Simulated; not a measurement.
## Rb2PdBr6: pressure and gap against volume

A database entry relaxed whole under r2SCAN (Fm-3m):

```yaml
crystal:
  lattice:
    - [0.00000, 5.23924, 5.23924]
    - [5.23924, 0.00000, 5.23924]
    - [5.23924, 5.23924, 0.00000]
  atoms:
    - { symbol: Rb, position: [0.25000, 0.25000, 0.25000] }
    - { symbol: Rb, position: [0.75000, 0.75000, 0.75000] }
    - { symbol: Pd, position: [0.00000, 0.00000, 0.00000] }
    - { symbol: Br, position: [0.76227, 0.23773, 0.23773] }
    - { symbol: Br, position: [0.23773, 0.76227, 0.23773] }
    - { symbol: Br, position: [0.23773, 0.76227, 0.76227] }
    - { symbol: Br, position: [0.76227, 0.23773, 0.76227] }
    - { symbol: Br, position: [0.23773, 0.23773, 0.76227] }
    - { symbol: Br, position: [0.76227, 0.76227, 0.23773] }
```

The cell was scaled uniformly, its shape held, and the atoms relaxed at each volume with plane-wave PAW DFT (r2SCAN, 500 eV, 6×6×6 Γ-centred mesh, fermi-dirac occupations of width 0.100 eV; no spin, no spin-orbit coupling). One row is withheld.

```json
{"volume (Å³/atom)": "30.041", "energy over the lowest (meV/atom)": "6.4", "pressure (GPa)": "1.10", "gap over mesh and path (eV)": "0.561"}
{"volume (Å³/atom)": "30.681", "energy over the lowest (meV/atom)": "2.7", "pressure (GPa)": "0.67", "gap over mesh and path (eV)": "0.608"}
{"volume (Å³/atom)": "31.320", "energy over the lowest (meV/atom)": "0.7", "pressure (GPa)": "0.31", "gap over mesh and path (eV)": "0.656"}
{"volume (Å³/atom)": "31.959", "energy over the lowest (meV/atom)": "0.0", "pressure (GPa)": "0.02", "gap over mesh and path (eV)": "0.702"}
{"volume (Å³/atom)": "32.598", "energy over the lowest (meV/atom)": "0.5", "pressure (GPa)": "-0.26", "gap over mesh and path (eV)": "0.742"}
{"volume (Å³/atom)": "33.237", "energy over the lowest (meV/atom)": "?", "pressure (GPa)": "?", "gap over mesh and path (eV)": "?"}
{"volume (Å³/atom)": "33.876", "energy over the lowest (meV/atom)": "4.2", "pressure (GPa)": "-0.67", "gap over mesh and path (eV)": "0.822"}
```

Problem. Fit the pressures of the other rows to the third-order Birch-Murnaghan form.

Solution. With f = [(V₀/V)^(2/3) − 1]/2 and P = 3B₀f(1 + 2f)^(5/2)[1 + 3(B₀′ − 4)f/2], least squares gives V₀ = 31.97 Å³ an atom, B₀ = 14.2 GPa and B₀′ = 6.8; the rows miss the fit by 0.01 GPa. The slope of the energies differs from these pressures by less than 0.05 GPa.

Problem. How does the gap move with volume?

Solution. A parabola in ln(V/V₀) through the other rows has the slope dE_g/d ln V = +2.2 eV at V₀, so by B₀ the gap moves by -153 meV a GPa: it narrows under pressure.

Problem. What does the withheld row hold?

Solution. The fit gives -0.48 GPa at 33.237 Å³; the run gave -0.50 GPa and 2.0 meV an atom. Its gap is 0.781 eV, against 0.784 eV from the parabola.

Caveats: the shape of the cell was held; 0 K, fixed nuclei; the symmetry was kept, and this need not be the phase that is stable at 0 K; one mesh for all volumes; r2SCAN gaps lie as a rule under measured ones; the slope of the gap can be off by tens of per cent, more where shallow d levels or spin-orbit coupling act on the edges; the relaxed cell lies far from the entry, by an error of the functional or of the entry; no spin-orbit coupling, which narrows gaps of heavier elements; pressure is positive in compression.

Timing: 8 timed runs behind this (inputs of 9 atoms) took 11 to 16 s of wall time each (median 15 s), on 4 threads of AMD EPYC 9R45 (Zen 5). Launch command: `dft run input.yaml --threads 4 --pin off --max-ram 10240MiB --backend cpu --events-out ev --progress --plain --runs-dir out`. The hosts were shared, so the times are rough. The program was a development build.
